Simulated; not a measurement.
SiOs, space group Pm-3m: a scan of the energy under strain, run with an electronic-structure code, Python API.

`strain_sios.py`
```python
"""Energy of SiOs under rhombohedral strain, ions carried with the cell."""

import dft as az
import numpy as np
from tabulate import tabulate

OCCUPATIONS = "Marzari-Vanderbilt"
BETA = 0.6
SCF_TOL = 1e-05
CUTOFF = 520
MESH = (12, 12, 12)

vectors0 = np.array([
    [2.937789, 0.0, 0.0],
    [0.0, 2.937789, 0.0],
    [0.0, 0.0, 2.937789],
])
sites = [
    ("Si", (0.5, 0.5, 0.5)),
    ("Os", (0.0, 0.0, 0.0)),
]


def build(cell):
    crystal = az.Crystal(lattice=az.Lattice.of(cell))
    for symbol, position in sites:
        crystal = crystal.atom(symbol, position)
    return crystal

# clamped ions: the fractional positions stay as typed
values = np.linspace(-0.02, 0.02, 7)
energies = []
for d in values:
    strain = d / 2 * (np.ones((3, 3)) - np.eye(3))
    cell = vectors0 @ (np.eye(3) + strain)
    model = build(cell).calculation()
    model = model.functional(az.Functional.LDA)
    model = model.occupations(OCCUPATIONS)
    model = model.mixing("msr1", ndim=6, beta=BETA)
    model = model.scf(tolerance=SCF_TOL)
    model = model.basis(CUTOFF)
    model = model.kpoints(*MESH)
    model = model.stress()
    summary = model.run(threads=1).report
    energies.append(summary["free_energy_ev"] / len(sites))
    s = summary["stress_gpa"]
    print(f"d = {d:+.4f}  stress xx yy zz xy (GPa, compression positive): {s[0][0]:8.3f} {s[1][1]:8.3f} {s[2][2]:8.3f} {s[0][1]:8.3f}")
energies = np.array(energies)

print(tabulate(zip(values, 1000 * (energies - energies.min())), headers=["strain", "dE (meV/atom)"], floatfmt=".3f"))
curvature = 2 * np.polyfit(values, energies, 3)[1]
volume = abs(np.linalg.det(vectors0)) / len(sites)
print(f"d2E/dd2 over the volume: {curvature / volume * 160.21766:.1f} GPa")
```

How much energy does this rhombohedral strain cost, and what curvature follows?

Against the unstrained cell the energy per atom changes by +3.73 meV at one end of the scan and +3.86 meV at the other, and its second derivative over the volume is 238.6 GPa.

What the script printed:

```console
$ python strain_sios.py
DeckWarning: output.stress: scf.convergence.dr2_threshold = 1e-5 eV is looser than the 2e-10 eV advised for a printed stress (1e-10 eV for each atom of the cell: 2). What an SCF threshold leaves in a [...]
d = -0.0200  stress xx yy zz xy (GPa, compression positive):   -5.403   -5.403   -5.403    1.634
d = -0.0133  stress xx yy zz xy (GPa, compression positive):   -5.538   -5.538   -5.538    1.042
d = -0.0067  stress xx yy zz xy (GPa, compression positive):   -5.585   -5.585   -5.585    0.563
d = +0.0000  stress xx yy zz xy (GPa, compression positive):   -5.603   -5.603   -5.603    0.000
d = +0.0067  stress xx yy zz xy (GPa, compression positive):   -5.575   -5.575   -5.575   -0.584
d = +0.0133  stress xx yy zz xy (GPa, compression positive):   -5.509   -5.509   -5.509   -1.115
d = +0.0200  stress xx yy zz xy (GPa, compression positive):   -5.373   -5.373   -5.373   -1.669
  strain    dE (meV/atom)
--------  ---------------
  -0.020            3.728
  -0.013            1.683
  -0.007            0.449
   0.000            0.000
   0.007            0.456
   0.013            1.753
   0.020            3.863
d2E/dd2 over the volume: 238.6 GPa
```
(Warnings from the package without file and line, shortened.)

What to keep in mind:
- The settings weren't tested for convergence.
- The curvature belongs to this strain pattern and to the cell's stress; it equals a single elastic constant only for simple patterns.
- In a metal a curvature from energy changes of a few meV or less hangs on mesh and smearing, in size and even in sign.
- Spin-orbit coupling, which matters for elements this heavy, is left out.
- At these settings the cell as given stands under about -5 GPa, so it isn't at this functional's equilibrium volume.
- The structure comes from a database of computed cells and needn't be a stable or known phase.
- The ions keep their fractional positions (clamped ions).
- Wall time of the script: 18 s on 1 thread of Intel(R) Xeon(R) Platinum 8375C CPU @ 2.90GHz (Ice Lake), on a shared host, peak memory 0.46 GiB.

(Lines on the test bed's own set-up are left out of the output.)
